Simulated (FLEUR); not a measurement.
# Pb (Fm-3m) in FLEUR: notebook, part 2 of 2

FLEUR MaX-R8.1 (later development tree). Earlier steps stand in the parts before.

## (4) Equation of state, RPBE, 29.11 Å³/atom (volume scaled by 0.96)

File inp.xml:

```xml
<?xml version="1.0" encoding="UTF-8" standalone="no"?>
<fleurInput fleurInputVersion="0.39">
   <comment>
      Pb                                                                                                  
   </comment>
   <calculationSetup>
      <cutoffs Kmax="4.1" Gmax="12.7" GmaxXC="12.7" numbands="0"/>
      <scfLoop itmax="60" minDistance="0.00001" maxIterBroyd="15" imix="Anderson" alpha="0.05" precondParam="0.0" spinf="2.0" sdNocoIR="T"/>
      <coreElectrons ctail="T" frcor="F" kcrel="0" coretail_lmax="0"/>
      <xcFunctional name="Rpbe" relativisticCorrections="F"/>
      <magnetism jspins="1"/>
      <soc l_soc="F" theta="0.0" phi="0.0" spav="F"/>
      <expertModes spex="0" secvar="F"/>
      <geometryOptimization l_f="F" forcealpha="1.0" forcemix="BFGS" epsdisp="0.00001" epsforce="0.00001"/>
      <ldaU l_linMix="F" mixParam="0.05" spinf="1.0"/>
   </calculationSetup>
   <cell>
      <bzIntegration valenceElectrons="20.0" mode="hist" fermiSmearingEnergy="0.00183747">
         <kPointListSelection listName="default-1"/>
         <!-- k-points included here -->
         <xi:include xmlns:xi="http://www.w3.org/2001/XInclude" href="kpts.xml"> </xi:include>
      </bzIntegration>
      <!-- symmetry operations included here -->
      <xi:include xmlns:xi="http://www.w3.org/2001/XInclude" href="sym.xml"> </xi:include>
      <bulkLattice scale="0.9864848297">
         <bravaisMatrix>
            <row-1>    0.0000000000000000     4.6771099529074922     4.6771099529074922</row-1>
            <row-2>    4.6771099529074922     0.0000000000000000     4.6771099529074922</row-2>
            <row-3>    4.6771099529074922     4.6771099529074922     0.0000000000000000</row-3>
         </bravaisMatrix>
      </bulkLattice>
   </cell>
   <atomSpecies>
      <species name="Lead (Pb)" element="Pb" atomicNumber="82">
         <mtSphere radius="2.66" gridPoints="879" logIncrement="0.015"/>
         <atomicCutoffs lmax="11" lnonsphr="8"/>
         <electronConfig flipSpins="F">
            <coreConfig>(1s1/2) (2s1/2) (2p1/2) (2p3/2) (3s1/2) (3p1/2) (3p3/2) (4s1/2) (3d3/2) (3d5/2) (4p1/2) (4p3/2) (4d3/2) (4d5/2) (4f5/2) (4f7/2) (5s1/2)</coreConfig>
            <valenceConfig>(5p1/2) (5p3/2) (6s1/2) (5d3/2) (5d5/2) (6p1/2) (6p3/2)</valenceConfig>
            <stateOccupation state="(6p1/2)" spinUp="0.333333" spinDown="0.333333"/>
            <stateOccupation state="(6p3/2)" spinUp="0.666667" spinDown="0.666667"/>
         </electronConfig>
         <energyParameters s="6" p="6" d="5" f="5"/>
         <lo type="SCLO" l="1" n="5" eDeriv="0"/>
         <lo type="SCLO" l="1" n="5" eDeriv="1"/>
         <lo type="SCLO" l="0" n="6" eDeriv="2"/>
         <lo type="SCLO" l="2" n="5" eDeriv="2"/>
         <lo type="SCLO" l="3" n="5" eDeriv="2"/>
      </species>
   </atomSpecies>
   <atomGroups>
      <atomGroup species="Lead (Pb)">
         <relPos label="                   1">.0000000000 .0000000000 .0000000000</relPos>
         <force calculate="T" relaxXYZ="TTT"/>
      </atomGroup>
   </atomGroups>
   <output dos="F" band="F" slice="F">
      <checks vchk="F" cdinf="F"/>
      <bandDOS minEnergy="-.5*Htr" maxEnergy="0.5*Htr" sigma="0.015" storeEVData="T"/>
      <vacuumDOS vacdos="F" integ="F" star="F" nstars="0" locx1="0.0" locy1="0.0" locx2="0.0" locy2="0.0" nstm="0" tworkf="0.0"/>
      <unfoldingBand unfoldBand="F" supercellX="1" supercellY="1" supercellZ="1"/>
      <plotting iplot="0" polar="F">
         <plot TwoD="T" vec1="  1.0  0.0  0.0" vec2="  0.0  1.0  0.0" vec3="  0.0  0.0  1.0" zero="  0.0  0.0  0.0" file="plot"/>
      </plotting>
      <chargeDensitySlicing numkpt="0" minEigenval="0.0" maxEigenval="0.0" nnne="0" pallst="F"/>
      <specialOutput eonly="F"/>
      <moessbauerParams electricFieldGradient="T" isomerShift="T" coreHyperfine="T" valenceHyperfine="T"/>
      <magneticCircularDichroism mcd="F" energyLo="-10.0" energyUp="0.0"/>
   </output>
  <!-- We include the file relax.xml here to enable relaxations (see documentation) -->
  <xi:include xmlns:xi="http://www.w3.org/2001/XInclude" href="relax.xml"> <xi:fallback/> </xi:include>
</fleurInput>
```

Launch:

```bash
$ inpgen -f crystal.txt -profile fastHighL
$ # inp.xml edited to the form shown
$ fleur_MPI
```

It took 13 s on 1 thread of Intel Xeon Platinum 8375C at 2.90GHz (Ice Lake), shared host; peak memory 0.08 GiB.

Results (log left out):

```
Free energy                                           : -569502.6423 eV
Band gap on the k mesh                                : none (metal or under the smearing width)
Valence electrons inside the program's atomic spheres : Pb 18.03 (radii Pb 2.66 bohr)
```

## (5) Equation of state, RPBE, 30.32 Å³/atom

Edit inp.xml of step 4 so:

```diff
@@ -24,3 +24,3 @@
       <xi:include xmlns:xi="http://www.w3.org/2001/XInclude" href="sym.xml"> </xi:include>
-      <bulkLattice scale="0.9864848297">
+      <bulkLattice scale="1.0000000000">
          <bravaisMatrix>
```

Launch:

```bash
$ inpgen -f crystal.txt -profile fastHighL
$ # inp.xml edited to the form shown
$ fleur_MPI
```

Wall time 13 s (1 thread of Intel Xeon Platinum 8375C at 2.90GHz (Ice Lake), shared host); peak memory 0.08 GiB.

Results (log left out):

| Quantity | Value |
| --- | --- |
| Free energy | -569502.6807 eV |
| Band gap on the k mesh | none (metal or under the smearing width) |
| Valence electrons inside the program's atomic spheres | Pb 18.01 (radii Pb 2.66 bohr) |

## (6) Equation of state, RPBE, 31.54 Å³/atom (volume scaled by 1.04)

Edit inp.xml of step 5 so:

```diff
@@ -24,3 +24,3 @@
       <xi:include xmlns:xi="http://www.w3.org/2001/XInclude" href="sym.xml"> </xi:include>
-      <bulkLattice scale="1.0000000000">
+      <bulkLattice scale="1.0131594038">
          <bravaisMatrix>
```

Potentials or basis: all-electron, FLAPW.

Launch:

```bash
$ inpgen -f crystal.txt -profile fastHighL
$ # inp.xml edited to the form shown
$ fleur_MPI
```

It took 13 s on 1 thread of Intel Xeon Platinum 8375C at 2.90GHz (Ice Lake), shared host; peak memory 0.08 GiB.

Results (log left out):

- Free energy: -569502.7028 eV
- Band gap on the k mesh: none (metal or under the smearing width)
- Valence electrons inside the program's atomic spheres: Pb 17.98 (radii Pb 2.66 bohr)

## (7) Equation of state, RPBE, 32.14 Å³/atom (volume scaled by 1.06)

Edit inp.xml of step 6 so:

```diff
@@ -24,3 +24,3 @@
       <xi:include xmlns:xi="http://www.w3.org/2001/XInclude" href="sym.xml"> </xi:include>
-      <bulkLattice scale="1.0131594038">
+      <bulkLattice scale="1.0196128224">
          <bravaisMatrix>
```

Launch:

```bash
$ inpgen -f crystal.txt -profile fastHighL
$ # inp.xml edited to the form shown
$ fleur_MPI
```

Run time: 14 s. Hardware: 1 thread of Intel Xeon Platinum 8375C at 2.90GHz (Ice Lake), shared host; peak memory 0.08 GiB.

It converged, with:

```yaml
Free_energy: -569502.7086 eV
Band_gap_on_the_k_mesh: none (metal or under the smearing width)
Valence_electrons_inside_the_program's_atomic_spheres: Pb 17.97 (radii Pb 2.66 bohr)
```

## (8) Equation of state, RPBE

This step only gathers the single runs of the series.

Results:

| Property | Result |
| --- | --- |
| Equilibrium volume | 33.13 Å³/atom (rough: see the caveat) |
| Bulk modulus | 35 GPa (rough) |

Energy against volume, from the lowest point:
| volume (Å³/atom) | energy (meV/atom) |
| --- | --- |
| 28.503 | 93.12 |
| 29.110 | 66.36 |
| 30.323 | 27.87 |
| 31.535 | 5.86 |
| 32.142 | 0.00 |

Caveat: the minimum lies near or beyond the end of the volumes run.
